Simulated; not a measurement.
Write the native input for the program that does the following.

```
Task                                : band structure
Functional                          : r2SCAN
Potentials or basis                 : built-in PAW
Cutoff                              : 500 eV (not typed: the program's choice for these potentials)
k mesh                              : 6 × 6 × 6
Occupations                         : fermi-dirac, width 0.05 eV
Spin                                : no spin polarisation
Path                                : [["X", "G", "Y"], ["L", "G", "Z"], ["N", "G", "M"], ["R", "G"]]
Points for each segment of the path : 10
```

Crystal: Ta2O5.

```
Ta O
1.0
     4.41862   -3.32676    0.00000
     4.41862    3.32676    0.00000
    -4.17589    0.00000    4.45973
Ta O
2 5
Direct
  0.79473 0.76807 0.88091
  0.23193 0.20527 0.11909
  0.01684 0.50278 0.03111
  0.10721 0.08208 0.27369
  0.91792 0.89279 0.72631
  0.49722 0.98316 0.96889
  0.54314 0.45686 0.50000
```

The cell comes from a database or a generator and needn't be the stable form of this composition.

These files were run (other wordings do the same):

input.yaml

```yaml
crystal:
  lattice:
    - [4.418622, -3.326762, 0.0]
    - [4.418622, 3.326762, 0.0]
    - [-4.175894, 0.0, 4.459733]
  atoms:
    - { symbol: Ta, position: [0.794734, 0.768067, 0.880912] }
    - { symbol: Ta, position: [0.231933, 0.205266, 0.119088] }
    - { symbol: O, position: [0.016837, 0.502783, 0.031111] }
    - { symbol: O, position: [0.107214, 0.082077, 0.273689] }
    - { symbol: O, position: [0.917923, 0.892786, 0.726311] }
    - { symbol: O, position: [0.497217, 0.983163, 0.968889] }
    - { symbol: O, position: [0.54314, 0.45686, 0.5] }
hamiltonian:
  xc: r2scan
  pseudopotentials: { kind: paw }
kpoints:
  mp_grid: { grid: [6, 6, 6] }
  band_path:
    path:
      - [[0.0, -0.5, 0.5], [0.0, 0.0, 0.0], [-0.5, 0.0, 0.0]]
      - [[-0.5, -0.5, 0.5], [0.0, 0.0, 0.0], [0.5, 0.0, -0.5]]
      - [[0.5, -0.5, 0.0], [0.0, 0.0, 0.0], [0.0, 0.0, -0.5]]
      - [[0.0, -0.5, 0.0], [0.0, 0.0, 0.0]]
    npoints: 10
scf:
  occupations: { method: fermi_dirac, width: 0.05 }
  n_extra_bands: 17
output:
  forces: true
  stress: true
  eigenvalues: true
  fatbands: true
  write_density: true
  write_potential: true
  elf: true
  volumetric_format: npy
```

Potentials or basis: built-in PAW.

Run with:

```console
$ dft run input.yaml --threads 4 --pin off --max-ram 11264MiB --backend cpu --events-out ev --progress --plain --runs-dir out
```

Results of the run:

```yaml
Pressure: -4.6 GPa
Largest_force: 0.665 eV/Å
Band_gap_on_the_k_mesh: 3.78 eV, indirect (least direct gap 3.91 eV)
Band_gap_along_the_path: 3.78 eV, indirect (least direct gap 3.91 eV)
```

Caveat: spin-orbit coupling is left out, which moves the levels of the heavy elements; the PAW data sets come from PBE, with cores solved anew for the run's functional, which leaves a small shift of forces and pressure.

Run time: 53 s on 4 threads of Arm Neoverse V1, with other jobs on the host, peak memory 1 GiB.
